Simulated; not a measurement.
**Antisite pairs in ZrSiPt**

All numbers below come from an electronic-structure code, DFT PBE, scalar-relativistic, plane waves, PAW.

Settings: cutoff 420 eV, Γ-centred mesh 5×5×5 on the computed 24-atom cell, Gaussian smearing of 0.10 eV; no spin polarisation.

The ordered crystal (Pnma, 16.55 Å³/atom, no gap on the mesh), relaxed at this level:

Space group Pnma (No. 62). a = 6.648 Å, b = 3.926 Å, c = 7.610 Å, α = 90.00°, β = 90.00°, γ = 90.00°
| atom | site | symmetry | x | y | z |
| --- | --- | --- | --- | --- | --- |
| Zr | 4c | .m. | 0.0248 | 0.2500 | 0.6778 |
| Si | 4c | .m. | 0.2633 | 0.2500 | 0.3779 |
| Pt | 4c | .m. | 0.1459 | 0.2500 | 0.0642 |

The crystal stands on its own mesh of 6×10×6. The changed cells were relaxed on coarser meshes and computed once more on meshes like the one named, which can leave forces up to 0.25 eV/Å.

In a supercell of 24 atoms, with 8 Pt and 8 Si sites, pairs of Pt and Si were exchanged at random and each cell relaxed without symmetry:

```tsv
pairs	E − E(crystal) (eV a cell)	per pair (eV)	gap on mesh (eV)
1	2.26	2.26	0.00
2	4.24	2.12	0.00
4	5.00	1.25	0.00
```

Problem. Estimate the equilibrium share of Si on Pt sites against temperature.

Solution. For dilute pairs, mass action gives x_A x_B = exp(−ΔE/k_BT) for the shares of wrong atoms on the two sublattices. Equal numbers of wrong atoms make x on the Pt sites √(8/8) exp(−ΔE/2k_BT). With ΔE = 2.26 eV from the most dilute cell: 3e-10 at 600 K, 2e-6 at 1000 K, 2e-4 at 1500 K. One per cent is reached near 2850 K, if the crystal still stands there. One draw in a small cell holds the two wrong atoms close to each other and to their images, while the law wants them far apart, so ΔE is uncertain by tenths of an eV, in stiff covalent crystals by an eV or more; vibrations are left out.

Problem. Do the pairs interact, and at what temperature would the most disordered cell pay for itself?

Solution. The cost per pair goes from 2.26 to 1.25 eV, so pairs lower each other's cost, as in an order–disorder transition where order holds itself up. Choosing 4 of 8 and 4 of 8 sites gives ln Ω = 8.5, so energy and entropy balance at T = ΔE/(k_B ln Ω) = 5.00 eV / (8.5 k_B) ≈ 6800 K; a small cell undercounts Ω and short-range order lowers the energy, while the ordered crystal gains entropy from its own antisites, so this gives only the scale of a transition. It lies above the melting point of any such solid.

Cost: 6 runs of about 82 core-minutes in all (earlier runs that led there not counted), on Arm Neoverse V1 (shared hosts).